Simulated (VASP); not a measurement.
The system is NbB2.

```
CELL_PARAMETERS angstrom
3.08600 0.00000 0.00000
-1.54300 2.67255 0.00000
0.00000 0.00000 3.30600
ATOMIC_POSITIONS crystal
Nb 0.00000 0.00000 0.00000
B 0.33333 0.66667 0.50000
B 0.66667 0.33333 0.50000
```

| Item | Value |
| --- | --- |
| Program | VASP 6.6.1 |
| Task | relaxation of cell and atoms |
| Functional | PBEsol |
| Potentials or basis | VASP PAW PBE potentials, release 64 (Nb_sv, B) |
| Cutoff | 520 eV |
| k mesh | 3 × 3 × 2 |
| Occupations | gaussian, width 0.1 eV |
| Spin | no spin polarisation |

At the start: pressure 3.4 GPa; volume 9.09 Å³/atom.

**Question.** Where does the relaxation end?

**Answer.** Over 7 steps the energy falls by 2.6 meV/atom and the volume is 9.18 Å³/atom (+1.0 %); space group P6/mmm (No. 191, to 0.05 Å).

Step by step:
```tsv
step	energy change (eV)	largest force (eV/Å)	pressure (GPa)	volume (Å³)
1	0.0000	0.0000	3.37	27.27
2	0.0004	0.0000	-5.15	28.03
3	-0.0066	0.0000	-1.00	27.64
4	-0.0075	0.0000	-0.03	27.53
5	-0.0077	0.0000	-0.32	27.57
6	-0.0077	0.0000	0.34	27.51
7	-0.0077	0.0000	0.02	27.54
```

Final structure:
```yaml
crystal:
  lattice:
    - [3.10992, 0.00000, 0.00000]
    - [-1.55496, 2.69327, 0.00000]
    - [0.00000, 0.00000, 3.28765]
  atoms:
    - { symbol: Nb, position: [0.00000, 0.00000, 0.00000] }
    - { symbol: B, position: [0.33333, 0.66667, 0.50000] }
    - { symbol: B, position: [0.66667, 0.33333, 0.50000] }
```

Caveat: the k mesh is coarse (spacing up to 0.95 Å⁻¹), so the values aren't converged; the PAW data sets were made with another functional, which shifts forces and pressure a little.

Cost: the PBEsol cell relaxation behind this (3 atoms in its input) took 35 s (wall time) on one MPI rank of Intel Xeon Platinum 8488C (Sapphire Rapids). The command was `mpirun -np 1 vasp_std > vasp.out`. The host was shared, so the time is rough.
